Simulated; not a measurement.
EuZn2P2:

```
Eu Zn P
1.0
     4.06419    0.00000    0.00000
    -2.03209    3.51969    0.00000
     0.00000    0.00000    6.91073
Eu Zn P
1 2 2
Direct
  0.00000 0.00000 0.00000
  0.33333 0.66667 0.63406
  0.66667 0.33333 0.36594
  0.33333 0.66667 0.27023
  0.66667 0.33333 0.72977
```

The cell is a database's computed one.

Base run:

```yaml
Program: an electronic-structure code
Functional: r2SCAN
Potentials_or_basis: built-in PAW
Cutoff: "500 eV (not typed: the program's choice for these potentials)"
k_mesh: 8 × 8 × 4
Occupations: fermi-dirac, width 0.05 eV
Spin: collinear spin, ferromagnetic start
Starting_moments: "[7.0, 0.0, 0.0, 0.0, 0.0] μB"
```

Its results: band gap on the k mesh none (metal or under the smearing width); pressure -0.4 GPa; net moment 7.00 μB per cell; site moments Eu +6.79; Zn +0.00; P -0.03 μB; largest force 0.029 eV/Å.

Task: The run is repeated on the same cell with these changes: functional from r2SCAN to PBEsol; cutoff from 500 eV (not typed: the program's choice for these potentials) to 420 eV (not typed: the program's choice for these potentials). What comes out?

Result: Band gap on the k mesh none (metal or under the smearing width); pressure -3.2 GPa; net moment 6.99 μB per cell; site moments Eu +6.72; Zn +0.00; P -0.02 μB; largest force 0.138 eV/Å.

Caveats: spin-orbit coupling is left out, which moves the levels of the heavy elements; a cell with one magnetic atom can't hold antiferromagnetic order, which such compounds often take; without U or exact exchange the f levels are misplaced, which can close gaps and shift moments and volumes; the PAW data sets come from PBE, with cores solved anew for the run's functional, which leaves a small shift of forces and pressure; the magnetic or orbital state may not be the lowest (some runs).

Wall-clock times with 5 atoms in the input: PBEsol band structure, 59 s; r2SCAN band structure, 2 min. They ran on 2 threads of Intel Xeon at 2.5 GHz (Skylake/Cascade Lake). Launch command: `dft run input.yaml --threads 2 --pin off --max-ram 5632MiB --backend cpu --events-out ev --progress --plain --runs-dir out`. This isn't a like-for-like benchmark. The hosts were shared, and the program was a development build.
